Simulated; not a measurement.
## Polymorphs and borrowed structures of Zn₃CdSe₄

Zn₃CdSe₄ was placed in 7 structures, taken from a database of computed structures, borrowed from other compounds or built from prototypes, and relaxed with PBEsol and then r2SCAN+rVV10, symmetry kept. Energies are static, from a final single point; gaps are the least over its mesh and special points. Computed values for non-magnetic cells; some structures come from databases, others from prototypes and may be hypothetical.

```
                        start  ends in  volume (Å³/atom)  energy, r2SCAN+rVV10 (meV/atom)  gap, r2SCAN+rVV10 (eV)    shaken (PBEsol)
         Al3GaN4 type (No. 6)       Pm             23.84                                4                    1.54  returns (8 atoms)
database cell P-43m (8 atoms)    P-43m             23.83                                0                    1.58  returns (8 atoms)
        Ca3CdO4 type (No. 65)     Cmmm             19.61                              232                   metal      falls 224 meV
 database cell Amm2 (8 atoms)     Amm2             23.85                                6                    1.46  returns (8 atoms)
      Mn3CdTe4 type (No. 160)      R3m             23.83                                6                    1.36  returns (8 atoms)
       Na3PSe4 type (No. 217)    I-43m             19.88                              667                   metal      falls 446 meV
       Mg3NiO4 type (No. 221)    Pm-3m             19.69                              251                   metal  returns (8 atoms)
```
Energies count from the lowest cell; the last column tells what a randomly displaced small cell does when relaxed without symmetry, which tests only the distortions that fit it.

The two lowest cells, from database cell P-43m (8 atoms) and Al3GaN4 type (No. 6), differ by 4 meV an atom, too little for a functional to decide. With PBEsol some shaken cells land within 15 meV an atom of the lowest symmetric one. Other structures, not tried here, could lie lower.

The falls are PBEsol's, in meV an atom on the shaken cell's own mesh; a cell that falls isn't a minimum, and its place in the table may change once it distorts.

The cells in order of energy (the first three):
- database cell P-43m (8 atoms): P-43m, 23.83 Å³ an atom. Zn is surrounded by 4 Se at 2.46 Å; Cd is surrounded by 4 Se at 2.61 Å; Se is surrounded by 3 Zn at 2.46 Å and 1 Cd at 2.61 Å.
- Al3GaN4 type (No. 6): Pm, 23.84 Å³ an atom. Around Zn lie 4 Se at 2.42–2.46 Å; around Zn lie 4 Se at 2.44–2.47 Å; around Zn lie 4 Se at 2.46–2.48 Å; around Cd lie 4 Se at 2.60–2.62 Å; around Se lie 3 Zn at 2.46–2.47 Å and 1 Cd at 2.62 Å; around Se lie 4 Zn at 2.46–2.48 Å; around Se lie 2 Zn at 2.42–2.44 Å and 2 Cd at 2.60 Å; around Se lie 3 Zn at 2.45–2.46 Å and 1 Cd at 2.61 Å.
- database cell Amm2 (8 atoms): Amm2, 23.85 Å³ an atom. Zn is surrounded by 4 Se at 2.46–2.49 Å; Zn is surrounded by 4 Se at 2.43–2.48 Å; Cd is surrounded by 4 Se at 2.59–2.60 Å; Se is surrounded by 2 Zn at 2.43 Å and 2 Cd at 2.59 Å; Se is surrounded by 3 Zn at 2.45–2.46 Å and 1 Cd at 2.60 Å; Se is surrounded by 4 Zn at 2.48–2.49 Å.

The lowest symmetric cell:
```
Zn Cd Se
1.0
     5.75530    0.00000    0.00000
     0.00000    5.75530    0.00000
     0.00000    0.00000    5.75530
Zn Cd Se
3 1 4
Cartesian
  0.0000 2.8777 2.8777
  2.8777 2.8777 0.0000
  2.8777 0.0000 2.8777
  0.0000 0.0000 0.0000
  4.2502 4.2502 1.5051
  4.2502 1.5051 4.2502
  1.5051 4.2502 4.2502
  1.5051 1.5051 1.5051
```

The runs are scalar-relativistic, without spin-orbit coupling.

Wall times with 8 atoms in the input: r2SCAN+rVV10 single point (7 runs), 14 s to 2.1 min each; PBEsol relaxation (14 runs), 14 s to 7.1 min each; r2SCAN+rVV10 relaxation (7 runs), 22 s to 3.4 min each. They ran on 4 threads of various AMD EPYC and Arm Neoverse processors. Launch command: `dft run input.yaml --threads 4 --pin off --max-ram 4608MiB --backend cpu --events-out ev --progress --plain --runs-dir out`. Each time covers all that its run computed. The hosts were shared, so the times are rough. The program was a development build.
